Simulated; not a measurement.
Runs of the program on AgI. The structure is cubic, space group Fm-3m (No. 225). Conventional cell: a = 6.169 Å, b = 6.169 Å, c = 6.169 Å, α = 90.00°, β = 90.00°, γ = 90.00°. I (site symmetry m-3m) is surrounded by 6 Ag at 3.08 Å. Ag (site symmetry m-3m) is surrounded by 6 I at 3.08 Å. Measurements of this composition are mostly on another form, of space group No. 229.

```tsv
task	level	potentials or basis	spin	cell	k mesh	cutoff (eV)	smearing	gap on the mesh (eV)	pressure (GPa)
single point	PBEsol	all-electron LAPW, scalar-relativistic	off	as given	8 × 8 × 8	196	gaussian 0.05 eV	0.63	-3.3
single point	PBE	all-electron LAPW, scalar-relativistic	off	as given	8 × 8 × 8	196	gaussian 0.02 eV	0.74	-0.2
relaxation of cell and atoms	PBEsol+D3(BJ)	all-electron LAPW, relativistic spinors	SOC, no magnetisation	relaxed	6 × 6 × 6	-	tetrahedron	none	0.0
single point	LDA	all-electron LAPW, scalar-relativistic	off	as given	8 × 8 × 8	196	gaussian 0.02 eV	(b)	(a)
```

Alike in all rows: basis error allowed 0.001 eV/atom.

Question: Estimate the missing entries.

Answer: (a) -5.2; (b) 0.52.

Caveats: spin-orbit coupling is left out, which moves the levels of the heavy elements (some runs); the k mesh is thin for a metal, which can move the energy by tens of meV per atom (some runs); pairwise dispersion overbinds metals, which lowers pressure and volume (some runs); with tetrahedron occupations forces and stress needn't match the slope of the energy (some runs).

A k mesh can miss the band edges, and rows without SOC leave out spin-orbit coupling on Ag, I.

A gap of «none» marks a metal or a gap under the smearing width.

Wall times with 2 atoms in the input: LDA single point, 7.6 s; PBEsol single point, 7.8 s; PBE single point, 8.1 s; PBEsol+D3(BJ) cell relaxation with spin-orbit coupling, 2.6 min. They ran on one thread of Arm Neoverse V2. Launch command: `dft run input.yaml --threads 1 --pin off --max-ram 3072MiB --backend cpu --events-out ev --progress --plain --runs-dir out`. The times give a sense of scale, and aren't a controlled comparison. The hosts were shared, and the program was a development build.
